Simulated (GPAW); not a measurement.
# YSe (Fm-3m) in GPAW: reference runs

Reference runs on YSe: the cell as given.

All numbers are computed with GPAW 26.7.0; they aren't measurements. Logs are shortened: lines on timing, memory, paths and dates and some standing lists are left out, and cuts for length are marked. The log counts tension as positive stress, the text compression.

**1. The structure**

It takes space group Fm-3m (No. 225, cubic). The conventional cell has a = 5.703 Å, b = 5.703 Å, c = 5.703 Å, α = 90.00°, β = 90.00°, γ = 90.00°. Y (site symmetry m-3m) is surrounded by 6 Se at 2.85 Å. Se (site symmetry m-3m) is surrounded by 6 Y at 2.85 Å.

**2. Single point, PBE**

run.py

```python
from ase import Atoms
from ase.dft.bandgap import bandgap
from ase.io import write
from ase.units import Bohr, GPa
from gpaw import GPAW, PW
from gpaw.elf import elf_from_dft_calculation

atoms = Atoms(['Y', 'Se'],
              cell=[[0.0, 2.8515, 2.8515],
                    [2.8515, 0.0, 2.8515],
                    [2.8515, 2.8515, 0.0]],
              scaled_positions=[[0.5, 0.5, 0.5],
                                [0.0, 0.0, 0.0]],
              pbc=True)

calc = GPAW(mode=PW(600),
            xc='PBE',
            kpts={'size': (8, 8, 8), 'gamma': True},
            occupations={'name': 'fermi-dirac', 'width': 0.05},
            nbands=19,
            convergence={'density': 1e-05, 'energy': 1e-05},
            maxiter=150,
            txt='gpaw.txt')
atoms.calc = calc
energy = atoms.get_potential_energy()
forces = atoms.get_forces()
stress = atoms.get_stress()
calc.write('gs.gpw')
write('result.traj', atoms)
print(f'Energy: {energy:.6f} eV')
print('Forces (eV/A):')
print(forces.round(4))
print('Stress (GPa):', (stress / GPa).round(3))
print('Fermi level:', round(calc.get_fermi_level(), 4), 'eV')
print(f'Gap: {bandgap(calc)[0]:.4f} eV, direct: {bandgap(calc, direct=True)[0]:.4f} eV')

# fields on the real-space grid
write('density.cube', atoms, data=calc.get_pseudo_density() * Bohr**3)
write('potential.cube', atoms, data=calc.get_electrostatic_potential())
write('elf.cube', atoms, data=elf_from_dft_calculation(calc).data)
```

Potentials or basis: GPAW PAW data sets (gpaw-data 1.2.1), pw.

Command:

```console
$ OMP_NUM_THREADS=1 python run.py
```

gpaw.txt:

```text
__  _  _
 | _ |_)|_||  |
 |__||  | ||/\| - 26.7.0

Input parameters:
  mode=PW(ecut=600.0),
  convergence={'density': 1e-05, 'energy': 1e-05},
  kpts=MonkhorstPack(size=(8, 8, 8), gamma=True),
  maxiter=150,
  nbands=19,
  occupations=Occupations(name='fermi-dirac', width=0.05),
  xc=XC(name='PBE')

Diagonalizing LCAO Hamiltonian
Converting LCAO to pw mode

                Y

       Se

Atoms  # Å, Bohr magnetons
|   | symbol |        x |        y |        z |    initial magnetic moments |
|---|--------|----------|----------|----------|-----------------------------|
| 0 |      Y | 2.851500 | 2.851500 | 2.851500 | ( 0.0000,  0.0000,  0.0000) |
| 1 |     Se | 0.000000 | 0.000000 | 0.000000 | ( 0.0000,  0.0000,  0.0000) |

Unit cell  # Å
| periodic |        x |        y |        z |  lengths |    angles |
|----------|----------|----------|----------|----------|-----------|
|      yes | 0.000000 | 2.851500 | 2.851500 | 4.032630 | 60.000000 |
|      yes | 2.851500 | 0.000000 | 2.851500 | 4.032630 | 60.000000 |
|      yes | 2.851500 | 2.851500 | 0.000000 | 4.032630 | 60.000000 |

Number of symmetries: 48
Symmetry operations  # r_c * U_cc + t_c -> r_c
|    | kind |            matrix            |
|----|------|------------------------------|
|  0 |  σ   |  1, 0, 0,  1, 0,-1,  1,-1, 0 |
|  1 |  C2  |  1, 0, 0,  1,-1, 0,  1, 0,-1 |
|  2 |  E   |  1, 0, 0,  0, 1, 0,  0, 0, 1 |
|  3 |  σ   |  1, 0, 0,  0, 0, 1,  0, 1, 0 |
|  4 |  C4  |  1, 0,-1,  1, 0, 0,  1,-1, 0 |
|  5 |  S6  |  1, 0,-1,  1,-1, 0,  1, 0, 0 |
|  6 |  σ   |  1, 0,-1,  0, 1,-1,  0, 0,-1 |
|  7 |  C3  |  1, 0,-1,  0, 0,-1,  0, 1,-1 |
|  8 |  S6  |  1,-1, 0,  1, 0, 0,  1, 0,-1 |
|  9 |  C4  |  1,-1, 0,  1, 0,-1,  1, 0, 0 |
| 10 |  C3  |  1,-1, 0,  0,-1, 1,  0,-1, 0 |
| 11 |  σ   |  1,-1, 0,  0,-1, 0,  0,-1, 1 |
| 12 |  σ   |  0, 1, 0,  1, 0, 0,  0, 0, 1 |
| 13 |  C4  |  0, 1, 0,  0, 1,-1, -1, 1, 0 |
| 14 |  C3  |  0, 1, 0,  0, 0, 1,  1, 0, 0 |
| 15 |  S6  |  0, 1, 0, -1, 1, 0,  0, 1,-1 |
| 16 |  C2  |  0, 1,-1,  1, 0,-1,  0, 0,-1 |
| 17 |  σ   |  0, 1,-1,  0, 1, 0, -1, 1, 0 |
| 18 |  S4  |  0, 1,-1,  0, 0,-1,  1, 0,-1 |
| 19 |  C4  |  0, 1,-1, -1, 1, 0,  0, 1, 0 |
| 20 |  C3  |  0, 0, 1,  1, 0, 0,  0, 1, 0 |
| 21 |  σ   |  0, 0, 1,  0, 1, 0,  1, 0, 0 |
| 22 |  S6  |  0, 0, 1,  0,-1, 1, -1, 0, 1 |
| 23 |  C4  |  0, 0, 1, -1, 0, 1,  0,-1, 1 |
| 24 |  S4  |  0, 0,-1,  1, 0,-1,  0, 1,-1 |
| 25 |  C3  |  0, 0,-1,  0, 1,-1,  1, 0,-1 |
| 26 |  C2  |  0, 0,-1,  0,-1, 0, -1, 0, 0 |
| 27 |  S6  |  0, 0,-1, -1, 0, 0,  0,-1, 0 |
| 28 |  S4  |  0,-1, 1,  1,-1, 0,  0,-1, 0 |
| 29 |  C4  |  0,-1, 1,  0, 0, 1, -1, 0, 1 |
| 30 |  C2  |  0,-1, 1,  0,-1, 0,  1,-1, 0 |
| 31 |  σ   |  0,-1, 1, -1, 0, 1,  0, 0, 1 |
| 32 |  C3  |  0,-1, 0,  1,-1, 0,  0,-1, 1 |
| 33 |  S6  |  0,-1, 0,  0, 0,-1, -1, 0, 0 |
| 34 |  S4  |  0,-1, 0,  0,-1, 1,  1,-1, 0 |
| 35 |  C2  |  0,-1, 0, -1, 0, 0,  0, 0,-1 |
| 36 |  C2  | -1, 1, 0,  0, 1, 0,  0, 1,-1 |
| 37 |  S6  | -1, 1, 0,  0, 1,-1,  0, 1, 0 |
| 38 |  S4  | -1, 1, 0, -1, 0, 1, -1, 0, 0 |
| 39 |  C3  | -1, 1, 0, -1, 0, 0, -1, 0, 1 |
| 40 |  S6  | -1, 0, 1,  0, 0, 1,  0,-1, 1 |
| 41 |  C2  | -1, 0, 1,  0,-1, 1,  0, 0, 1 |
| 42 |  C3  | -1, 0, 1, -1, 1, 0, -1, 0, 0 |
| 43 |  S4  | -1, 0, 1, -1, 0, 0, -1, 1, 0 |
| 44 |  C2  | -1, 0, 0,  0, 0,-1,  0,-1, 0 |
| 45 |  i   | -1, 0, 0,  0,-1, 0,  0, 0,-1 |
| 46 |  σ   | -1, 0, 0, -1, 1, 0, -1, 0, 1 |
| 47 |  C2  | -1, 0, 0, -1, 0, 1, -1, 1, 0 |

BZ-sampling:
  Number of BZ points: 512
  Number of IBZ points: 29

  Monkhorst-Pack size: [8, 8, 8]
  Monkhorst-Pack shift: [0.0625, 0.0625, 0.0625]

K-points  # in reciprocal-cell coordinates
|     |                                coordinates |     weight |
|-----|--------------------------------------------|------------|
|   0 | (  0.00000000,   0.00000000,   0.00000000) | 0.00195312 |
|   1 | (  0.12500000,   0.12500000,   0.00000000) | 0.01171875 |
|   2 | (  0.12500000,   0.12500000,   0.12500000) | 0.01562500 |
|   3 | (  0.25000000,   0.12500000,   0.12500000) | 0.02343750 |
|   4 | (  0.25000000,   0.25000000,   0.00000000) | 0.01171875 |
|   5 | (  0.25000000,   0.25000000,   0.12500000) | 0.04687500 |
|   6 | (  0.25000000,   0.25000000,   0.25000000) | 0.01562500 |
|   7 | (  0.37500000,   0.25000000,  -0.37500000) | 0.04687500 |
|   8 | (  0.37500000,   0.25000000,   0.12500000) | 0.04687500 |
|   9 | (  0.37500000,   0.25000000,   0.25000000) | 0.04687500 |
| ... |                                            |            |
|  28 | (  0.50000000,   0.50000000,   0.50000000) | 0.00781250 |

Plane wave coefficients: 1572
Cutoff: 600.0 eV

Spin-components: 1 (collinear spins)
Bands:           19
Projectors:      11
Spin-degeneracy: 2
Datatype:        complex128

Density:
  Valence electrons: 17.0
  Components: 1
  Grid points: [24 24 24]
  Charge: 0.0  # |e|

Potential:
  Grid points: [24 24 24]

species:
  Y:
    name:    Yttrium
    Z:       39.0
    valence: 11
    core:    28
    charge:  0.0  # [|e|]
    compensation charges:
      type: gauss
      rc: 0.40  # [Å]
      lmax: 2
    cutoffs:
      filter: 2.39  # [Å]
      core: 1.70  # [Å]
    projectors
    | kind |    occ | energy [eV] | rcut [Å] |
    |------|--------|-------------|----------|
    |   4s |  2.000 |     -47.973 |    1.328 |
    |   5s |  2.000 |      -4.101 |    1.328 |
    |   4p |  6.000 |     -27.921 |    1.318 |
    |   5p |  0.000 |      -1.441 |    1.318 |
    |   4d |  1.000 |      -2.517 |    1.286 |
    |    d |        |      24.695 |    1.286 |

    Using partial waves for Y as LCAO basis

  Se:
    name:    Selenium
    Z:       34.0
    valence: 6
    core:    28
    charge:  0.0  # [|e|]
    compensation charges:
      type: gauss
      rc: 0.27  # [Å]
      lmax: 2
    cutoffs:
      filter: 1.77  # [Å]
      core: 2.67  # [Å]
    projectors
    | kind |    occ | energy [eV] | rcut [Å] |
    |------|--------|-------------|----------|
    |   4s |  2.000 |     -17.277 |    0.847 |
    |   4p |  4.000 |      -6.512 |    1.005 |
    |    s |        |       9.935 |    0.847 |
    |    p |        |      20.699 |    1.005 |
    |    d |        |       0.000 |    0.847 |

    Using partial waves for Se as LCAO basis

Reference energy: -158194.916063  # eV

eigensolver:
  PPCG
  Converge bands: occupied
  niter=2

density mixing:
  MSR1-Mixer
  Pratt-step length: 0.05
  Maximum mixing coefficient: 0.75
  Old densities: 10
  SVD Regularization: 0.005
  Good broyden scale: 1.0
  Trust region scale: 1.0
  Backstep threshold: 4.0
  History deletion threshold: 6.0
  Fourier metric: weight=20.0, sigma=0.015

occupation numbers:
  Fermi-Dirac:
    width: 0.0500  # eV

poisson solver:
  ecut: 4800.0  # eV

xc functional:
[... 9 lines left out ...]
|iter     | |      energy | eigst |  dens |
|---------|-|-------------|-------|-------|
|iter:   1| |  -11.805693 | -0.20 |       |
|iter:   2| |  -11.791520 | -2.44 | -1.35 |
|iter:   3| |  -11.741932 | -2.39 | -1.38 |
|iter:   4| |  -11.745037 | -3.94 | -1.92 |
|iter:   5| |  -11.745738 | -4.25 | -2.30 |
|iter:   6| |  -11.745746 | -6.43 | -3.48 |
|iter:   7| |  -11.745748c| -7.43c| -3.89 |
|iter:   8| |  -11.745748c| -7.85c| -4.81 |
|iter:   9| |  -11.745748c| -8.52c| -5.61c|

Converged in 9 steps
Energy contributions relative to reference atoms: (reference = -158194.916063)

Energy contributions:
  Kinetic:          14.647713
  Coulomb:         -13.029434
  Zero:             -0.227925
  External:          0.000000
  Xc:              -13.130314
  Entropy:          -0.011577
  Spinorbit:         0.000000
  ----------------------------
  Free energy:     -11.751536
  Extrapolated:    -11.745748

dipole moment: (-20.968729, -20.968729, -20.968729)  # |e|*Ang

Fermi level: 9.598
Eigenvalues  # (at kpt = [0.000, 0.000, 0.000])
| band index |      eig [eV] | occ [0-2] |
|------------|---------------|-----------|
|          0 |       -34.028 |     2.000 |
|        ... |               |           |
|          3 |       -14.015 |     2.000 |
|          4 |        -5.621 |     2.000 |
|          5 |         6.567 |     2.000 |
|          6 |         6.567 |     2.000 |
|          7 |         6.567 |     2.000 |
|          8 |         9.385 |     1.972 |
|          9 |         9.385 |     1.972 |
|         10 |         9.385 |     1.972 |
|         11 |        10.176 |     0.000 |
|         12 |        10.176 |     0.000 |
|         13 |        10.460 |     0.000 |
|         14 |        15.808 |     0.000 |
|         15 |        21.721 |     0.000 |
|         16 |        21.721 |     0.000 |
|         17 |        21.721 |     0.000 |
|         18 |        23.403 |     0.000 |

No gap
No difference between direct/indirect transitions

Forces  # eV/Ang
|       x |        y |        z |
|---------|----------|----------|
| 0.00000 | -0.00000 | -0.00000 |  # Y    0
| 0.00000 |  0.00000 |  0.00000 |  # Se   1

Stress tensor  # eV/Ang^3
|         x |         y |         z |
|-----------|-----------|-----------|
| -0.017340 |  0.000000 |  0.000000 |
|  0.000000 | -0.017340 |  0.000000 |
|  0.000000 |  0.000000 | -0.017340 |

# Writing to gs.gpw (mode='')
```

Run time: 16 s. Hardware: 1 thread of Arm Neoverse V2, shared host; peak memory 0.16 GiB.

What came out:

```yaml
Free_energy: -11.7515 eV
Pressure: 2.8 GPa
Band_gap_on_the_k_mesh: none (metal or under the smearing width)
```
